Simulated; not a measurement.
## CuO under changes of volume

One of the cells (11.053 Å³/atom); the others are scaled copies at fixed shape and fractional positions:

```
Cu O
1.0
     1.99097   -2.15355    0.00000
     1.99097    2.15355    0.00000
     0.00000    0.00000    5.15593
Cu O
2 2
Direct
  0.50000 0.00000 0.00000
  0.00000 0.50000 0.50000
  0.50000 0.50000 0.25000
  0.50000 0.50000 0.75000
```

Measurements of this composition are mostly on another form, of space group No. 15.

```yaml
Program: an electronic-structure code
Functional: PBE
Potentials_or_basis: built-in PAW
Cutoff: "420 eV (not typed: the program's choice for these potentials)"
k_mesh: 9 × 9 × 5
Occupations: fermi-dirac, width 0.05 eV
Spin: no spin polarisation
```

```tsv
volume (Å³/atom)	energy over the lowest point (meV/atom)	pressure (GPa)
10.390	27.93	12.7
10.611	13.33	8.5
10.832	4.22	4.8
11.053	0.00	1.4
11.274	0.18	-1.6
11.496	4.24	-4.2
11.717	?	?
```

**Question.** What does the run at 11.717 Å³/atom give?

**Answer.** Energy over the lowest point 11.84 meV/atom; pressure -6.6 GPa.

Worked out: A Birch-Murnaghan fit of order 3 (a polynomial in V^(-2/3)) to the other rows has its minimum at 11.15 Å³/atom with B0 = V·E''(V) = 151 GPa and B' = 4.8 at fixed shape and positions, which overstates the stiffness. It gives 11.78 meV/atom at 11.717 Å³/atom, against the run's 11.84, and -dE/dV = -6.6 GPa, against -6.6.

Energies are extrapolated to zero smearing.

Caveats: the run has no spin polarisation.

Timing: 7 timed runs behind this (PBE single point; inputs of 4 atoms) needed 2 to 3 s of wall time each (median 2.1 s), on 2 threads of Arm Neoverse V2. Launch command: `dft run input.yaml --threads 2 --pin off --max-ram 5632MiB --backend cpu --events-out ev --progress --plain --runs-dir out`. The hosts were shared with other jobs. The program was a development build.
